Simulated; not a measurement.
# CdSe (Cadmoselite) (P6_3mc): a series of runs

One crystal, CdSe (Cadmoselite), is run at these levels: r2SCAN, revPBE, BLYP, PBE, PBEsol; tasks: band structure, elastic constants.

All numbers are computed with an electronic-structure code; they aren't measurements. Logs are shortened: lines on timing, memory, paths and dates and some standing lists are left out, and cuts for length are marked.

**Measured values to compare with.**

A printed reference work, data compilation reports, for a bulk crystal of CdSe at 2 K: band gap 1.841 eV.

How close the calculation comes is told below.

## 1. The crystal as given

It takes space group P6_3mc (No. 186, hexagonal). The conventional cell has a = 4.300 Å, b = 4.300 Å, c = 7.020 Å, α = 90.00°, β = 90.00°, γ = 120.00°. Cd (site symmetry 3m) is surrounded by 4 Se at 2.61 to 2.70 Å. Se (site symmetry 3m) has 4 Cd at 2.61 to 2.70 Å as nearest neighbours.

## 2. Band structure, r2SCAN, spin-orbit coupling, no magnetisation

Contents of input.yaml:

```yaml
crystal:
  lattice:
    - [4.3, 0.0, 0.0]
    - [-2.15, 3.7239092363, 0.0]
    - [0.0, 0.0, 7.02]
  atoms:
    - { symbol: Cd, position: [0.6666666667, 0.3333333333, 0.5] }
    - { symbol: Cd, position: [0.3333333333, 0.6666666667, 0.0] }
    - { symbol: Se, position: [0.6666666667, 0.3333333333, 0.885] }
    - { symbol: Se, position: [0.3333333333, 0.6666666667, 0.385] }
hamiltonian:
  xc: r2scan
  pseudopotentials: { kind: paw_fr }
magnetization:
  noncollinear: true
  spin_orbit: true
kpoints:
  mp_grid: { grid: [5, 5, 3] }
  band_path:
    path:
      - [[0.0, 0.0, 0.0], [0.5, 0.0, 0.0], [0.3333333333, 0.3333333333, 0.0], [0.0, 0.0, 0.0], [0.0, 0.0, 0.5], [0.5, 0.0, 0.5], [0.3333333333, 0.3333333333, 0.5], [0.0, 0.0, 0.5]]
      - [[0.5, 0.0, 0.5], [0.5, 0.0, 0.0]]
      - [[0.3333333333, 0.3333333333, 0.0], [0.3333333333, 0.3333333333, 0.5]]
    npoints: 14
scf:
  occupations: { method: fermi_dirac, width: 0.05 }
  n_extra_bands: 10
output:
  forces: true
  stress: true
  eigenvalues: true
  fatbands: true
```

Potentials or basis: built-in PAW.

Command:

```
> dft run input.yaml --threads 2 --pin off --max-ram 5632MiB --backend cpu --events-out ev --progress --plain --runs-dir out
```

Standard output:

```text
Warning: RAYON_NUM_THREADS=2 ignored (pool sized by the plan → 2); use --threads N
scf.n_extra_bands = 10 over 72 filled bands (N_el = 72.0): the run solves 82 bands
Engine: dft, x86_64-unknown-linux-gnu
Pseudopotentials: kind: paw_fr
Pseudopotential: Cd, paw_fr, valence charge 20, recommended cutoff 500 eV (meta_gga), Cd.paw#standard-fr
Pseudopotential: Se, paw_fr, valence charge 16, recommended cutoff 500 eV (meta_gga), Se.paw#standard-fr
Functional definition: r2SCAN
  parameter k0 = 0.174
  parameter k1 = 0.065
  parameter a1 = 4.9479
  exchange = r2scan_x(k0 = k0, k1 = k1, a1 = a1)
  correlation = r2scan_c
non-collinear run that drives no moment, with spin-orbit: no starting moment large enough to seed its density (crystal.atoms[].spin), no starting occupations that ask for one, no magnetisation constraint and no magnetic field, so the semilocal B_xc is pinned to zero
Crystal: 4 atoms, lattice volume = 112.410 Å³
Basis set: ecut = 500 eV, 2863 PW (Γ), exchange–correlation on 128×128×216 points (64 copies of the dense FFT grid, shifted against one another)
Bands: 82, of which v1, the nominal top of the filled ones, is band 72 counted from 1 (71 counted from 0)
Symmetry: 12 space group operations + 12 with time reversal
Magnetic group: BNS 186.204 (UNI 1434), of the structure as read, at distance tolerance 4.8e-5 Å
k-points: 10 of 75 (time reversal used)
Projection manifold: j_resolved (fully-relativistic pseudo-atomic orbitals)
Non-local potential: Cd, projectors of the file, l = 0: 3, l = 1: 4, l = 2: 4, l = 3: 2
Non-local potential: Se, projectors of the file, l = 0: 2, l = 1: 4, l = 2: 6, l = 3: 2
[... 43 lines left out ...]
  E_paw        = -12037.982971  (= ΣΔE_a)
  E_vpaw       = -707.119763  (= ΣTr[D̂ρ^β])
  E_aug_tail   = -0.000405  (compensation charges beyond the density's cutoff)
  E_vtau       = 45.079845  (kinetic-family band-sum trace: ∫τ·v_τ [+ j·A + Jᵃ·Aᵃ] dr)
  E_ewald      = -8323.002769
  E_core_change = -4.626228  (= ΣΔE_core)
  E_smearing   = -0.000001  (= −TS)
  E_closure    = 0.000000  (closes the sum)
  Σ components = -27472.907024   (vs F -27472.907024, Δ=0.00e0)
--- Forces (eV/Å), atoms counted from 1 ---
  atom   1  Cd     0.00000000     0.00000000     0.28130033
  atom   2  Cd     0.00000000    -0.00000000     0.28130033
  atom   3  Se     0.00000000     0.00000000    -0.28131464
  atom   4  Se    -0.00000000    -0.00000000    -0.28131464
  max |Σ_I F_I| component: 2.86e-5 eV/Å
--- Stress (GPa, compression-positive) ---
        2.249025       0.000000      -0.000000
        0.000000       2.249025      -0.000000
        0.000000       0.000000       0.154300
  P = ⅓ Tr σ = 1.5508 GPa (15.508 kbar)
--- Band table (eV; the first three rows and the last of 10) ---
  k-point 0: bands = ["-97.1794", "-97.1794", "-97.1794", "-97.1794", "-61.3273", "-61.3273", "-61.3272", "-61.3272", "-55.6044", "-55.6044", "-55.6041", "-55.6041", "-55.6027", "-55.6027", "-55.6027", "-55.6027", "-40.6758", "-40.6758", "-40.6757", "-40.6757", "-40.6681", "-40.6681", "-40.6681", "-40.6681", "-39.7819", "-39.7819", "-39.7819", "-39.7819", "-39.7737", "-39.7737", "-39.7737", "-39.7737", "-39.7717", "-39.7717", "-39.7717", "-39.7717", "-5.8187", "-5.8187", "-5.4452", "-5.4452", "-1.3181", "-1.3181", "-1.2739", "-1.2739", "-1.2521", "-1.2521", "-0.9514", "-0.9514", "-0.7619", "-0.7619", "-0.6515", "-0.6515", "-0.4846", "-0.4846", "-0.4686", "-0.4686", "-0.3611", "-0.3611", "-0.0994", "-0.0994", "2.9104", "2.9104", "6.3484", "6.3484", "6.5718", "6.5718", "6.9437", "6.9437", "7.2954", "7.2954", "7.2989", "7.2989", "8.3817", "8.3817", "9.7810", "9.7810", "13.3867", "13.3867", "13.7120", "13.7120", "13.9394", "13.9394"]
  k-point 1: bands = ["-97.1794", "-97.1794", "-97.1794", "-97.1794", "-61.3272", "-61.3272", "-61.3272", "-61.3272", "-55.6044", "-55.6044", "-55.6042", "-55.6042", "-55.6027", "-55.6027", "-55.6027", "-55.6027", "-40.6758", "-40.6758", "-40.6758", "-40.6758", "-40.6681", "-40.6681", "-40.6681", "-40.6681", "-39.7819", "-39.7819", "-39.7819", "-39.7819", "-39.7737", "-39.7737", "-39.7737", "-39.7737", "-39.7717", "-39.7717", "-39.7717", "-39.7717", "-5.7245", "-5.7245", "-5.5372", "-5.5372", "-1.3085", "-1.3085", "-1.2865", "-1.2865", "-1.1957", "-1.1957", "-1.0428", "-1.0428", "-0.7324", "-0.7324", "-0.6674", "-0.6674", "-0.4571", "-0.4571", "-0.4408", "-0.4408", "-0.3872", "-0.3872", "-0.3108", "-0.3108", "3.7908", "3.7908", "5.5985", "5.5985", "6.5182", "6.5182", "6.7443", "6.7443", "6.8834", "6.8834", "7.1073", "7.1073", "9.6648", "9.6648", "9.9498", "9.9498", "13.2171", "13.2171", "13.6592", "13.6592", "13.8442", "13.8442"]
  k-point 2: bands = ["-97.1794", "-97.1794", "-97.1794", "-97.1794", "-61.3273", "-61.3273", "-61.3272", "-61.3272", "-55.6044", "-55.6044", "-55.6042", "-55.6042", "-55.6028", "-55.6028", "-55.6027", "-55.6027", "-40.6758", "-40.6758", "-40.6758", "-40.6758", "-40.6681", "-40.6681", "-40.6681", "-40.6681", "-39.7819", "-39.7819", "-39.7819", "-39.7819", "-39.7737", "-39.7737", "-39.7737", "-39.7737", "-39.7717", "-39.7717", "-39.7717", "-39.7717", "-5.6988", "-5.6984", "-5.3904", "-5.3885", "-1.2814", "-1.2706", "-1.2187", "-1.2160", "-1.2013", "-1.1869", "-1.0453", "-0.8279", "-0.7144", "-0.6731", "-0.6339", "-0.5829", "-0.4885", "-0.4577", "-0.4547", "-0.4538", "-0.3733", "-0.3662", "-0.1183", "0.0005", "3.1104", "3.1776", "5.0666", "5.0962", "5.4987", "5.5155", "6.0102", "6.0124", "6.7782", "6.7900", "6.9855", "7.0104", "9.8930", "9.9081", "10.9231", "10.9565", "12.8029", "12.8222", "13.7149", "13.7510", "14.1392", "14.1678"]
  k-point 9: bands = ["-97.1794", "-97.1794", "-97.1794", "-97.1794", "-61.3273", "-61.3273", "-61.3273", "-61.3273", "-55.6044", "-55.6043", "-55.6043", "-55.6043", "-55.6029", "-55.6029", "-55.6029", "-55.6029", "-40.6758", "-40.6758", "-40.6758", "-40.6758", "-40.6681", "-40.6681", "-40.6681", "-40.6680", "-39.7819", "-39.7819", "-39.7819", "-39.7819", "-39.7738", "-39.7738", "-39.7737", "-39.7737", "-39.7717", "-39.7717", "-39.7717", "-39.7717", "-5.3695", "-5.3694", "-5.3328", "-5.3322", "-1.2159", "-1.2022", "-1.1391", "-1.1365", "-1.0594", "-1.0167", "-0.9089", "-0.8560", "-0.5624", "-0.5595", "-0.5121", "-0.4869", "-0.4331", "-0.4278", "-0.3831", "-0.3663", "-0.1417", "-0.1185", "-0.0191", "0.0305", "2.9711", "2.9913", "3.1778", "3.1811", "4.6593", "4.6941", "5.2826", "5.3011", "5.6727", "5.6996", "6.1187", "6.1285", "11.1546", "11.1713", "11.7767", "11.8130", "12.8757", "12.9172", "12.9879", "13.0223", "13.6884", "13.7480"]
```

Wall time 5.7 min (2 threads of Intel Xeon at 2.50GHz (Skylake/Cascade Lake), shared host); peak memory 1.8 GiB.

Results:

| Property | Result |
| --- | --- |
| Free energy | -27472.9070 eV |
| Pressure | 1.6 GPa |
| Largest force | 0.281 eV/Å |
| Band gap on the k mesh | 1.08 eV, direct |
| Band gap along the path | 1.08 eV, direct |

Forces on the atoms (eV/Å):
```
Cd   0.000  0.000  0.281
Cd   0.000  0.000  0.281
Se   0.000  0.000 -0.281
Se   0.000  0.000 -0.281
```

Levels at the corners of the path, in eV from the valence-band top:
```csv
point,band 68,band 69,band 70,band 71,band 72,band 73,band 74,band 75,band 76,band 77
Γ,-0.36,0.00,0.00,0.00,0.00,1.08,1.08,2.48,2.48,6.09
M,-2.00,-1.39,-1.39,-0.93,-0.93,3.55,3.55,3.62,3.62,5.01
K,-2.01,-1.96,-1.92,-1.82,-1.82,4.54,4.54,5.03,5.20,5.24
Γ,-0.36,0.00,0.00,0.00,0.00,1.08,1.08,2.48,2.48,6.09
A,-0.60,-0.38,-0.38,-0.38,-0.38,2.69,2.69,2.69,2.69,6.15
L,-1.56,-1.37,-1.37,-1.37,-1.37,3.29,3.29,3.29,3.29,5.11
H,-2.60,-1.22,-1.22,-1.16,-1.16,4.14,4.14,4.20,4.20,6.05
A,-0.60,-0.38,-0.38,-0.38,-0.38,2.69,2.69,2.69,2.69,6.15
L,-1.56,-1.37,-1.37,-1.37,-1.37,3.29,3.29,3.29,3.29,5.11
M,-2.00,-1.39,-1.39,-0.93,-0.93,3.55,3.55,3.62,3.62,5.01
K,-2.01,-1.96,-1.92,-1.82,-1.82,4.54,4.54,5.03,5.20,5.24
H,-2.60,-1.22,-1.22,-1.16,-1.16,4.14,4.14,4.20,4.20,6.05
```

Caveat: the PAW data sets come from PBE, with cores solved anew for the run's functional, which leaves a small shift of forces and pressure.

## 3. Band structure, revPBE

input.yaml: that of step 2 with these lines changed.

```diff
@@ -11,9 +11,6 @@
 hamiltonian:
-  xc: r2scan
-  pseudopotentials: { kind: paw_fr }
-magnetization:
-  noncollinear: true
-  spin_orbit: true
+  xc: revpbe
+  pseudopotentials: { kind: paw }
 kpoints:
-  mp_grid: { grid: [5, 5, 3] }
+  mp_grid: { grid: [7, 7, 4] }
   band_path:
```

Potentials or basis: built-in PAW.

Command:

```
> dft run input.yaml --threads 2 --pin off --max-ram 5632MiB --backend cpu --events-out ev --progress --plain --runs-dir out
```

Standard output:

```text
Warning: RAYON_NUM_THREADS=2 ignored (pool sized by the plan → 2); use --threads N
scf.n_extra_bands = 10 over 36 filled bands (N_el = 72.0): the run solves 46 bands
[... 1 set-up line as earlier in the session ...]
[... 71 lines left out ...]
  k-point 1: bands = ["-94.0589", "-94.0589", "-55.1315", "-55.1313", "-55.1300", "-55.1300", "-55.1299", "-55.1299", "-39.0184", "-39.0184", "-39.0184", "-39.0184", "-39.0076", "-39.0076", "-39.0076", "-39.0076", "-39.0071", "-39.0070", "-4.9368", "-4.6799", "-0.3591", "-0.3591", "-0.3198", "-0.3198", "-0.2602", "0.0032", "0.0032", "0.0481", "0.0481", "0.1623", "3.8804", "6.4369", "6.9536", "6.9536", "7.4552", "7.4552", "9.3897", "9.8888", "13.3428", "13.5991", "13.5991", "14.3449", "14.3449", "14.6764", "17.2767", "17.5231"]
  k-point 2: bands = ["-94.0589", "-94.0589", "-55.1314", "-55.1314", "-55.1299", "-55.1299", "-55.1299", "-55.1299", "-39.0184", "-39.0184", "-39.0184", "-39.0184", "-39.0076", "-39.0076", "-39.0076", "-39.0076", "-39.0071", "-39.0071", "-4.8077", "-4.8077", "-0.3414", "-0.3414", "-0.3414", "-0.3414", "-0.1077", "-0.1077", "0.0273", "0.0273", "0.0273", "0.0273", "5.0427", "5.0427", "7.1972", "7.1972", "7.1972", "7.1972", "10.0015", "10.0015", "13.4925", "13.4925", "13.8892", "13.8892", "13.8892", "13.8892", "17.8255", "17.8255"]
  k-point 23: bands = ["-94.0589", "-94.0589", "-55.1314", "-55.1314", "-55.1302", "-55.1302", "-55.1301", "-55.1301", "-39.0184", "-39.0184", "-39.0184", "-39.0184", "-39.0076", "-39.0076", "-39.0076", "-39.0076", "-39.0070", "-39.0070", "-4.5316", "-4.5316", "-0.1952", "-0.1952", "-0.1762", "-0.1762", "-0.0274", "-0.0274", "0.0173", "0.0173", "0.4188", "0.4188", "3.5115", "3.5115", "5.2611", "5.2611", "6.4907", "6.4907", "11.4223", "11.4223", "13.4314", "13.4314", "13.9755", "13.9755", "15.7282", "15.7282", "17.4827", "17.4827"]
```

bands.tsv:

```text
[... 150 lines left out ...]
5.952228	-102.075750	-102.075750	-63.148239	-63.148239	-63.146999	-63.146999	-63.146973	-63.146973	-47.035271	-47.035271	-47.035270	-47.035270	-47.024482	-47.024482	-47.024436	-47.024436	-47.023855	-47.023855	-12.538870	-12.538870	-8.204488	-8.204488	-8.192660	-8.192660	-8.021487	-8.021487	-8.021387	-8.021387	-7.564019	-7.564019	-4.540711	-4.540711	-2.899130	-2.899130	-1.498471	-1.498471	3.429409	3.429409	5.609227	5.609227	5.838231	5.838231	8.397934	8.397934	8.574107	8.574107
```

Wall time 48 s (2 threads of Intel Xeon at 2.50GHz (Skylake/Cascade Lake), shared host); peak memory 0.6 GiB.

What came out:

* Free energy: -27469.8906 eV
* Pressure: 4.5 GPa
* Largest force: 0.286 eV/Å
* Band gap on the k mesh: 0.83 eV, direct
* Band gap along the path: 0.83 eV, direct

Forces on the atoms (eV/Å):
```
Cd   0.000  0.000  0.286
Cd   0.000  0.000  0.286
Se   0.000  0.000 -0.286
Se   0.000  0.000 -0.286
```

Stress tensor (GPa, compression positive):
```
5.16 0.00 0.00
0.00 5.16 0.00
0.00 0.00 3.05
```

Levels at the corners of the path, in eV from the valence-band top:
```csv
point,band 32,band 33,band 34,band 35,band 36,band 37,band 38,band 39,band 40,band 41
Γ,-0.71,-0.71,-0.01,0.00,0.00,0.83,2.22,5.95,5.95,6.20
M,-3.68,-2.53,-1.84,-1.22,-0.83,3.31,3.41,4.92,6.24,6.72
K,-3.81,-3.02,-1.77,-1.77,-1.76,4.53,4.85,4.85,7.14,7.14
Γ,-0.71,-0.71,-0.01,0.00,0.00,0.83,2.22,5.95,5.95,6.20
A,-2.52,-0.37,-0.37,-0.37,-0.37,2.43,2.43,5.93,5.93,6.32
L,-4.19,-1.37,-1.37,-1.28,-1.28,3.10,3.10,4.87,4.87,7.90
H,-4.09,-2.45,-2.45,-1.05,-1.05,3.88,3.88,6.06,6.06,6.29
A,-2.52,-0.37,-0.37,-0.37,-0.37,2.43,2.43,5.93,5.93,6.32
L,-4.19,-1.37,-1.37,-1.28,-1.28,3.10,3.10,4.87,4.87,7.90
M,-3.68,-2.53,-1.84,-1.22,-0.83,3.31,3.41,4.92,6.24,6.72
K,-3.81,-3.02,-1.77,-1.77,-1.76,4.53,4.85,4.85,7.14,7.14
H,-4.09,-2.45,-2.45,-1.05,-1.05,3.88,3.88,6.06,6.06,6.29
```

Caveat: the PAW data sets come from PBE, with cores solved anew for the run's functional, which leaves a small shift of forces and pressure.

[end of part 1 of 2]
